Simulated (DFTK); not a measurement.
SiRu:

```xyz
2
Lattice="2.9161 0.0000 0.0000 0.0000 2.9161 0.0000 0.0000 0.0000 2.9161" Properties=species:S:1:pos:R:3 pbc="T T T"
Ru    0.0000    0.0000    0.0000
Si    1.4581    1.4581    1.4581
```

The cell comes from a database or a generator and needn't be the stable form of this composition.

Base run:

```yaml
Program: DFTK 0.8.2
Functional: TASK
Potentials_or_basis: SG15 1.2 (PBE)
Cutoff: 1225 eV
k_mesh: 9 × 9 × 9
Occupations: fermi-dirac, width 0.05 eV
Spin: no spin polarisation
```

Its results: band gap on the k mesh none (metal or under the smearing width); pressure 1.8 GPa.

Problem. The run is repeated on the same cell with these changes: functional from TASK to TPSS. What comes out?

Solution. Band gap on the k mesh none (metal or under the smearing width); pressure 3.3 GPa.

Caveats: the potentials were made for another functional, which shifts forces and pressure; the program warned that the kinetic-energy density falls under its von Weizsäcker bound, which can give unphysical results (some runs).

Wall times with 2 atoms in the input: TASK band structure, 2.8 min; TPSS band structure, 7 min. They ran on one thread of Intel Xeon 6975P-C (Granite Rapids). Launch command: `julia --threads=1 run.jl`. This isn't a like-for-like benchmark. The hosts were shared, so the times are rough.
